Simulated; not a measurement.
# All-electron card of NaHg2

```
CELL_PARAMETERS angstrom
5.02900 0.00000 0.00000
-2.51450 4.35524 0.00000
0.00000 0.00000 3.23040
ATOMIC_POSITIONS crystal
Na 0.00000 0.00000 0.00000
Hg 0.33333 0.66667 0.50000
Hg 0.66667 0.33333 0.50000
```

Atom numbers follow the list: Na1, Hg2, Hg3.

The cell is COD entry 2310236, as deposited and not checked against the literature; nothing was relaxed.

Spin–orbit coupling is left out, though it moves levels of the heavy atoms by tenths of an eV or more.

Methods: DFT, PBEsol, all-electron LAPW, scalar-relativistic; DFT, PBEsol, PAW with the program's default frozen-core files, scalar-relativistic.

For LAPW: a Γ-centred 8×8×10 k mesh, Fermi–Dirac smearing of 0.05 eV, basis error target 1 meV/atom, no spin polarisation. PAW takes a cutoff of 420 eV at this cell (files made with PBE, cores remade for this functional). The runs share mesh, smearing and spin set-up. Values come from LAPW unless marked.

```yaml
Pressure_at_this_cell: -0.14 GPa
Band_gap: "none: with an odd electron count and no spin polarisation the bands can't all be full, a metal in this set-up (in compounds, spin order or a distortion in a larger cell can open a gap)"
Stress_xx_yy_zz_compression_positive: -0.02, -0.02, -0.39 GPa
Density_of_states_at_the_Fermi_level_0.2_eV_bin: 1.20 states/eV per cell
Löwdin_charges_with_0.76_e_of_the_cell_spilling_out_of_the_atomic_basis_so_their_sizes_and_signs_hang_on_that_basis: Na1 0.05, Hg2 0.35 e
Bader_charges_from_the_PAW_run: Na1 +0.79, Hg2 -0.40 e
Volume_per_atom: 23.58 Å³
```

Run times: of two timed runs behind this (inputs of 3 atoms), the shorter took 25 s of wall time and the longer 2 min, on one thread of Arm Neoverse V1. Launch command: `dft run input.yaml --threads 1 --pin off --max-ram 4096MiB --backend cpu --events-out ev --progress --plain --runs-dir out`. The hosts were shared, and the program was a development build.
